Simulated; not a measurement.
The system is Ca.

```xyz
1
Lattice="-2.2400 2.2400 2.2400 2.2400 -2.2400 2.2400 2.2400 2.2400 -2.2400" Properties=species:S:1:pos:R:3 pbc="T T T"
Ca    0.0000    0.0000    0.0000
```

This isn't the form of Ca at room conditions, which is fcc.

| Quantity | Value |
| --- | --- |
| Program | unnamed code |
| Task | relaxation of cell and atoms |
| Functional | BLYP |
| Dispersion | D3(BJ) |
| Potentials or basis | all-electron LAPW, scalar-relativistic |
| Basis error allowed | 0.001 eV/atom |
| k mesh | 8 × 8 × 8 |
| Occupations | fermi-dirac, width 0.05 eV |
| Spin | no spin polarisation |

At the start: volume 44.96 Å³/atom.

Q: Where does the relaxation end?

A: Over 6 steps the energy falls by 76.2 meV/atom and the volume is 36.95 Å³/atom (-17.8 %); space group Im-3m (No. 229, to 0.05 Å).

Step by step:
```tsv
step	energy change (eV)	largest force (eV/Å)	volume (Å³)
1	0.0000	0.0000	44.96
2	-0.0422	0.0000	42.01
3	-0.0748	0.0000	36.04
4	-0.0761	0.0000	37.11
5	-0.0762	0.0000	36.95
6	-0.0762	0.0000	36.95
```

Final structure:
```cif
data_structure
_symmetry_space_group_name_H-M 'P 1'
_symmetry_Int_Tables_number 1
_cell_length_a 3.6341
_cell_length_b 3.6341
_cell_length_c 3.6341
_cell_angle_alpha 109.471
_cell_angle_beta 109.471
_cell_angle_gamma 109.471
_cell_volume 36.95
loop_
_atom_site_label
_atom_site_type_symbol
_atom_site_fract_x
_atom_site_fract_y
_atom_site_fract_z
_atom_site_occupancy
Ca1 Ca 0.00000 0.00000 0.00000 1
```

Caveat: the volume moved by over 15 %.

The BLYP+D3(BJ) cell relaxation behind this took 5.4 s of wall time on one thread of Arm Neoverse V1, with a peak memory of 0.2 GiB. Command: `dft run input.yaml --threads 1 --pin off --max-ram 3072MiB --backend cpu --events-out ev --progress --plain --runs-dir out`. The host was shared, and the program was a development build.
